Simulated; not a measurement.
Ba₂CaMoO₆, space group Fm-3m, an SCF with some post-processing

With the program, Python API.

Run as a notebook:

```python
from pathlib import Path
import warnings

import dft as az
import matplotlib.pyplot as plt
import numpy as np

warnings.simplefilter("ignore", az.DeckWarning)

crystal = (
    az.Lattice.from_parameters(5.925635, 5.925635, 5.925635, alpha=60.0, beta=60.0, gamma=60.0)
    .atom("Ba", [0.25, 0.25, 0.25])
    .atom("Ba", [0.75, 0.75, 0.75])
    .atom("Ca", [0.0, 0.0, 0.0])
    .atom("Mo", [0.5, 0.5, 0.5])
    .atom("O", [0.72814, 0.27186, 0.27186])
    .atom("O", [0.27186, 0.72814, 0.27186])
    .atom("O", [0.27186, 0.72814, 0.72814])
    .atom("O", [0.72814, 0.27186, 0.72814])
    .atom("O", [0.27186, 0.27186, 0.72814])
    .atom("O", [0.72814, 0.72814, 0.27186])
)
```

```python
len(crystal.resolved().sites)
```

    10

```python
base = crystal.calculation()
base = base.kpoints(4).pseudopotentials("paw")
base = base.occupations("Gaussian", width=0.05)
base = base.functional("pbe")
base = base.basis(510)
base = base.compute(density=True, potential=True, electron_localization_function=True, output_files={"volumetric_format": "npy"}, density_of_states={"energy_step": 0.1}, band_table=True)
session = base.session()
planned = session.plan(threads=1)
out = planned.execute()
data = out.report

out.lattice.cell_ang
```

    array([[5.925635  , 0.        , 0.        ],
           [2.9628175 , 5.13175044, 0.        ],
           [2.9628175 , 1.71058348, 4.83826072]])

```python
{key: value for key, value in data.items() if isinstance(value, (int, float)) and "ev" in key}
```

    {'gap_by_band_count_ev': 2.2187771083751517,
     'fermi_energy_ev': 10.280982138558224,
     'harris_foulkes_ev': -22088.650559333495,
     'free_energy_ev': -22088.650559269754,
     'internal_energy_ev': -22088.650559269754,
     'lagrangian_ev': -22088.650559269754,
     'energy_sigma0_ev': -22088.650559269754,
     'lagrangian_sigma0_ev': -22088.650559269754,
     'lagrangian_above_aufbau_ev': -2.0884524919614652e-217,
     'entropy_ts_ev': 4.1726798631481136e-217,
     'loop_fermi_energy_ev': 10.280982138786728,
     'occupations_fermi_energy_ev': 10.280982138558224}

```python
n_atoms = len(data["lattice"]["sites"])
print("F =", round(data["free_energy_ev"], 4), "eV for", n_atoms, "atoms")
print("E(sigma -> 0) =", round(data["energy_sigma0_ev"], 4), "eV, TS =", round(data["entropy_ts_ev"], 5), "eV")
print("closed by", data["closed_by"], "after", data["n_iterations"], "iterations")
```

    F = -22088.6506 eV for 10 atoms
    E(sigma -> 0) = -22088.6506 eV, TS = 0.0 eV
    closed by deck_thresholds after 6 iterations

```python
folder = Path(out.write_results("fields"))
print("densities in e/A^3, potentials in eV, ELF without unit")
for name in sorted(p.name for p in folder.glob("*.npy")):
    field = np.load(folder / name)
    print(f"{name:16s} {str(field.shape):16s} min {field.min():10.4f}  mean {field.mean():10.4f}  max {field.max():10.4f}")
```

    densities in e/A^3, potentials in eV, ELF without unit
    elf.npy          (45, 45, 45)     min     0.0000  mean     0.3431  max     0.8850
    rho.npy          (45, 45, 45)     min     0.0265  mean     0.5438  max     7.6390
    v_es.npy         (45, 45, 45)     min   -84.3929  mean     4.8174  max    14.1197
    v_tot.npy        (45, 45, 45)     min  -111.3978  mean    -5.7947  max     8.3222

```python
field = sum(channel.density_e_per_ang3 for channel in out.density().channels[:2])
fig, ax = plt.subplots(figsize=(4, 3.4))
shown = ax.imshow(np.log10(np.clip(field[:, :, 0].T, 1e-3, None)), origin="lower", extent=(0, 1, 0, 1))
fig.colorbar(shown, label="log10 density (e/A^3)")
ax.set(xlabel="fraction of grid vector 1", ylabel="fraction of grid vector 2")
fig.savefig("density_plane.png", dpi=100)
print(f"plane through the origin: {field[:, :, 0].min():.4f} to {field[:, :, 0].max():.4f} e/A^3")
```

    plane through the origin: 0.0265 to 6.9213 e/A^3

```python
dos = out.density_of_states()
energy = np.asarray(dos.energies_ev) - dos.fermi_ev
states, count = np.asarray(dos.spin_summed_g_bin_mean_per_ev), np.asarray(dos.spin_summed_integrated)
g_fermi = float(np.interp(0.0, energy, states))
print(f"g(E_F) = {g_fermi:.3f} states/eV per cell")
for low, high in ((-10, -6), (-6, -3), (-3, 0), (0, 3)):
    print(f"states between {low} and {high} eV: {np.interp(high, energy, count) - np.interp(low, energy, count):.3f}")
```

    g(E_F) = 0.000 states/eV per cell
    states between -10 and -6 eV: 0.000
    states between -6 and -3 eV: 17.305
    states between -3 and 0 eV: 18.695
    states between 0 and 3 eV: 6.000

```python
table = np.array(data["eigenvalues_ev"]) - data["fermi_energy_ev"]
filling = np.array(data["occupations"])
weights = np.tile(data["kweights"], len(table) // len(data["kweights"]))
print("band   lowest  highest (eV from E_F)  electrons")
for band in range(table.shape[1]):
    if table[:, band].max() > -12:
        print(f"{band + 1:4d} {table[:, band].min():8.3f} {table[:, band].max():8.3f} {weights @ filling[:, band]:18.4f}")
print("electrons counted from the table:", round(float(weights @ filling.sum(axis=1)), 5))
```

    band   lowest  highest (eV from E_F)  electrons
      17  -12.124  -11.662             2.0000
      18  -12.124  -11.662             2.0000
      19  -12.124  -11.583             2.0000
      20  -11.748  -11.583             2.0000
      21  -11.663  -11.483             2.0000
      22  -11.647  -11.460             2.0000
      23   -5.625   -5.156             2.0000
      24   -5.460   -4.999             2.0000
      25   -5.298   -4.711             2.0000
      26   -5.119   -4.550             2.0000
      27   -4.809   -4.550             2.0000
      28   -4.550   -3.859             2.0000
      29   -3.794   -2.902             2.0000
      30   -3.257   -2.902             2.0000
      31   -3.245   -2.902             2.0000
      32   -2.783   -2.175             2.0000
      33   -2.731   -2.126             2.0000
      34   -2.676   -2.072             2.0000
      35   -2.229   -1.428             2.0000
      36   -2.084   -1.428             2.0000
      37   -2.084   -1.428             2.0000
      38   -1.930   -1.109             2.0000
      39   -1.719   -1.109             2.0000
      40   -1.470   -1.109             2.0000
      41    1.109    1.785             0.0000
      42    1.494    2.248             0.0000
      43    1.494    2.248             0.0000
      44    3.552    5.391             0.0000
      45    3.552    5.682             0.0000
      46    4.916    5.682             0.0000
      47    5.048    5.998             0.0000
      48    5.048    6.101             0.0000
      49    5.048    6.147             0.0000
      50    5.731    6.253             0.0000
    electrons counted from the table: 80.0

```python
# band edges over the mesh points; the true edges can lie between them
levels = np.array(data["eigenvalues_ev"])
filled = round(data["n_electrons"] / 2)
top, bottom = levels[:, filled - 1], levels[:, filled]
print("top of band", filled, "at k =", data["kpoints_frac"][top.argmax()], f"{top.max():.4f} eV")
print("bottom of band", filled + 1, "at k =", data["kpoints_frac"][bottom.argmin()], f"{bottom.min():.4f} eV")
print(f"gap by band count {bottom.min() - top.max():.3f} eV, least direct gap {(bottom - top).min():.3f} eV")
```

    top of band 40 at k = [0.0, 0.0, 0.0] 9.1716 eV
    bottom of band 41 at k = [0.0, -0.5, -0.5] 11.3904 eV
    gap by band count 2.219 eV, least direct gap 2.265 eV

What to keep in mind:
- Total energies depend on the potentials; only differences at equal settings carry meaning. A total without «per atom» is that of the cell as typed.
- No spin polarisation was allowed.
- Semilocal gaps usually lie well under measured ones.
- The zero of the levels is a convention of the potentials, so an absolute Fermi energy is no work function.
- In a crystal with a gap the Fermi level's place inside it depends on smearing and mesh.
- The crystal has a gap of about 2.22 eV on the mesh; bins of finite width blur the band edges.
- The fields are valence quantities on the plane-wave grid; their values near the nuclei depend on the potentials.
- The starting cell is as deposited in a crystallographic database; the results hold for this polymorph, which needn't be the stable one.
- Levels are Kohn-Sham eigenvalues on this mesh, without spin-orbit coupling.
- The computed bands are complete only to about 5.7 eV above the Fermi level; beyond that the density of states is undercounted.
- Finished in 4.3 s on 1 thread of Intel(R) Xeon(R) Platinum 8488C (Sapphire Rapids), with other jobs on the host, peak memory 0.58 GiB.

(Lines on the test bed's own set-up are left out of the output.)
